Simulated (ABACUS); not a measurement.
Crystal: HfZrCN.

```
CELL_PARAMETERS angstrom
1.63761 0.94547 5.36163
-1.63761 0.94547 5.36163
0.00000 -1.89095 5.36163
ATOMIC_POSITIONS crystal
Hf 0.00096 0.00096 0.00096
Zr 0.49870 0.49870 0.49870
N 0.25240 0.25240 0.25240
C 0.74794 0.74794 0.74794
```

The cell comes from a database or a generator and needn't be the stable form of this composition.

* Program: ABACUS 3.10.1
* Task: single point
* Functional: PBEsol
* Potentials or basis: PseudoDojo NC SR 0.4.1 PBEsol standard
* Cutoff: 1143 eV
* Density cutoff: 4572 eV
* Basis: plane waves
* k mesh: 9 × 9 × 9
* Occupations: fermi-dirac, width 0.05 eV
* Spin: no spin polarisation

On this cell: pressure -7.6 GPa; largest force 0.156 eV/Å; band gap on the k mesh none (metal or under the smearing width).

The same run follows on a disturbed copy (atoms moved at random, drawn with an rms of 0.05 Å):

```xyz
4
Lattice="1.6376 0.9455 5.3616 -1.6376 0.9455 5.3616 0.0000 -1.8909 5.3616" Properties=species:S:1:pos:R:3 pbc="T T T"
Hf    0.0383    0.0157    0.0617
Zr   -0.0121    0.0042    8.0201
N     0.0038   -0.0250    4.0345
C    -0.0376    0.0373   12.0296
```

Q: What changes?

A: The energy (extrapolated to zero smearing) moves by +15.8 meV/atom; pressure -6.7 GPa; largest force 1.259 eV/Å; band gap on the k mesh none (metal or under the smearing width).

Forces in eV/Å, atoms in the order of the input:
```
Hf  -0.572 -0.005 -1.122
Zr  -0.090  0.079  0.460
N   -0.031  0.317  0.309
C    0.693 -0.391  0.353
```

Stress tensor (GPa, compression positive):
```
-6.74  0.62  1.12
 0.62 -7.14  0.22
 1.12  0.22 -6.15
```

Caveats: there are fewer bands than atomic start orbitals, so a level may be missed at k points of high symmetry.

Run times: of two timed runs behind this (PBEsol single point; inputs of 4 atoms), the shorter took 66 s of wall time and the longer 4.7 min, on 4 MPI ranks of Intel Xeon 6975P-C (Granite Rapids). Launch command: `OMP_NUM_THREADS=1 mpirun -np 4 abacus > log`. The hosts were shared with other jobs, which can slow a run.
